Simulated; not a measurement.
**TaRu: band structure with LDA**

TaRu:

```
Ta Ru
1.0
     1.65412   -2.34161    0.00000
     1.65412    2.34161    0.00000
     0.00000    0.00000    4.16242
Ta Ru
1 1
Direct
  0.50000 0.50000 0.50000
  0.00000 0.00000 0.00000
```

The cell comes from a database or a generator and needn't be the stable form of this composition.

```
Program             : unnamed code
Task                : band structure
Functional          : LDA
Potentials or basis : all-electron LAPW, scalar-relativistic
Cutoff              : 296 eV (chosen from the basis error)
Basis error allowed : 0.001 eV/atom
k mesh              : 10 × 10 × 7
Occupations         : fermi-dirac, width 0.05 eV
Spin                : no spin polarisation
```

* Pressure: -13.9 GPa
* Band gap along the path: none (metal or under the smearing width)

Stress tensor (GPa, compression positive):
```
-12.82   0.00   0.00
  0.00 -14.97   0.00
  0.00   0.00 -13.93
```

Levels at the corners of the path, in eV from the Fermi level:
```tsv
point	band 35	band 36	band 37	band 38	band 39	band 40
Γ	-2.66	-1.61	-0.33	-0.33	0.97	2.54
X	-3.70	-1.50	1.28	1.55	2.45	2.94
S	-2.60	-1.87	-1.51	-0.73	0.02	2.80
R	-3.06	-0.29	0.58	0.95	1.32	2.32
A	-3.16	-2.81	-2.34	0.94	1.36	3.21
Z	-1.86	-1.35	-1.00	-0.71	-0.49	0.04
Γ	-2.66	-1.61	-0.33	-0.33	0.97	2.54
Y	-4.09	0.60	1.11	1.88	3.05	4.00
```

Wall time 24 s on 1 thread of AMD EPYC 9R45 96-Core Processor (Zen 5), on a shared host, peak memory 0.69 GiB.

Caveat: spin-orbit coupling is left out, which moves the levels of the heavy elements.
